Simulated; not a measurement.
## VSe2 under changes of volume

One of the cells (19.931 Å³/atom); the others are scaled copies at fixed shape and fractional positions:

```
Se V
1.0
     3.35500    0.00000    0.00000
    -1.67750    2.90552    0.00000
     0.00000    0.00000    6.13400
Se V
2 1
Direct
  0.66667 0.33333 0.75000
  0.33333 0.66667 0.25000
  0.00000 0.00000 0.00000
```

```yaml
Program: an electronic-structure code
Functional: revPBE
Potentials_or_basis: built-in PAW
Cutoff: "420 eV (not typed: the program's choice for these potentials)"
k_mesh: 9 × 9 × 5
Occupations: fermi-dirac, width 0.05 eV
Spin: collinear spin, ferromagnetic start
Starting_moments: "[0.0, 0.0, 2.0] μB"
```

| volume (Å³/atom) | energy over the lowest point (meV/atom) | pressure (GPa) | moment (μB per cell) | largest force (eV/Å) |
| --- | --- | --- | --- | --- |
| 18.736 | 78.45 | 11.8 | 0.56 | 1.216 |
| 19.134 | 51.93 | 9.3 | 0.63 | 0.933 |
| 19.533 | ? | ? | ? | ? |
| 19.931 | 16.64 | 4.9 | 0.72 | 0.428 |
| 20.330 | 6.73 | 3.0 | 0.75 | 0.202 |
| 20.729 | 1.33 | 1.3 | 0.79 | 0.007 |
| 21.127 | 0.00 | -0.2 | 0.82 | 0.202 |

What does the run at 19.533 Å³/atom give?

Energy over the lowest point 31.53 meV/atom; pressure 7.0 GPa; moment 0.68 μB per cell; largest force 0.671 eV/Å.

Worked out: A Birch-Murnaghan fit of order 3 (a polynomial in V^(-2/3)) to the other rows has its minimum at 21.07 Å³/atom with B0 = V·E''(V) = 79 GPa and B' = 4.4 at fixed shape and positions, which overstates the stiffness. It gives 31.50 meV/atom at 19.533 Å³/atom, against the run's 31.53, and -dE/dV = 7.1 GPa, against 7.0. A parabola through the other rows of the moment, of slope 0.12 μB per Å³/atom there, gives 0.67 μB, against the run's 0.68.

Energies are extrapolated to zero smearing.

Caveats: this functional lacks dispersion, which binds the layers, so the pressure and a relaxed spacing across them are unreliable; the PAW data sets come from PBE, with cores solved anew for the run's functional, which leaves a small shift of forces and pressure; forces of over 1 eV/Å show positions far from the minimum, so gaps and moduli don't describe the material at rest (some runs).

Cost: 7 timed runs behind this (revPBE single point; inputs of 3 atoms) took 3.4 to 4.9 s of wall time each (median 4.1 s), on 2 threads of Intel Xeon 6975P-C (Granite Rapids). Launch command: `dft run input.yaml --threads 2 --pin off --max-ram 5120MiB --backend cpu --events-out ev --progress --plain --runs-dir out`. The hosts were shared, so the times are rough. The program was a development build.
